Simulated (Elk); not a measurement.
# TiSe: Fourier components of the all-electron density

```xyz
4
Lattice="3.5590 0.0000 0.0000 -1.7795 3.0822 0.0000 0.0000 0.0000 6.2200" Properties=species:S:1:pos:R:3 pbc="T T T"
Ti    0.0000    0.0000    0.0000
Ti    0.0000    0.0000    3.1100
Se    0.0000    2.0548    1.5550
Se    1.7795    1.0274    4.6650
```

Atom numbers follow the list: Ti1, Ti2, Se3, Se4.

The cell comes from COD entry 9008919, which wasn't checked; take it as a given geometry.

Theory: DFT, PBE, all-electron APW+lo, Dirac cores, scalar-relativistic bands (Elk 11.2.3 with local patches).

Settings: a Γ-centred 11×11×6 k mesh, Fermi–Dirac smearing of 0.0816 eV, R·Kmax = 8 on the mean sphere radius, lmax = 10, no spin polarisation; no run of a second program bears this one out, and levels, gaps and moments can depend on Elk's basis and start.

|F| is in electrons for the cell listed above (4 atoms), for atoms at rest (no thermal factor, no anomalous dispersion); h k l refer to that cell's reciprocal vectors, one member of each set of equal d and |F|.

Which of the first 30 sets of reflections (by falling d) are absent or weaker than 0.005 e?

0 0 1, 0 0 3, 1 1 1, 1 -2 -3, 0 0 5, 2 -1 -5.

List the first reflections with d and |F|.


```tsv
h k l	count	d (Å)	sin θ/λ (1/Å)	F modulus (e)
0 0 1	2	6.2200	0.080	0.00
0 0 2	2	3.1100	0.161	22.98
0 1 0	6	3.0822	0.162	5.89
1 0 -1	12	2.7617	0.181	48.25
1 0 2	12	2.1892	0.228	55.92
0 0 3	2	2.0733	0.241	0.00
1 -2 0	6	1.7795	0.281	75.02
1 0 3	12	1.7203	0.291	40.73
1 1 1	12	1.7109	0.292	0.00
0 0 4	2	1.5550	0.322	70.20
1 -2 2	12	1.5445	0.324	19.76
0 2 0	6	1.5411	0.324	2.60
2 0 1	12	1.4959	0.334	38.27
1 -1 -4	12	1.3883	0.360	2.04
2 0 -2	12	1.3809	0.362	44.77
1 -2 -3	12	1.3503	0.370	0.00
0 0 5	2	1.2440	0.402	0.00
0 2 -3	12	1.2368	0.404	34.87
2 -1 -4	12	1.1709	0.427	59.77
1 -3 0	12	1.1650	0.429	1.16
0 1 5	12	1.1536	0.433	33.53
3 -2 -1	24	1.1450	0.437	33.39
0 2 -4	12	1.0946	0.457	0.87
1 2 2	24	1.0909	0.458	38.29
0 0 6	2	1.0367	0.482	17.36
3 -3 0	6	1.0274	0.487	54.68
2 -1 -5	12	1.0196	0.490	0.00
3 -2 -3	24	1.0156	0.492	30.94
3 0 1	12	1.0137	0.493	0.05
1 -1 -6	12	0.9826	0.509	35.49
```

What is F(000)?

The number of electrons in the cell, 112.

Run time: the Elk run behind this (4 atoms in its input) took 3.4 min on one thread (processor not recorded).
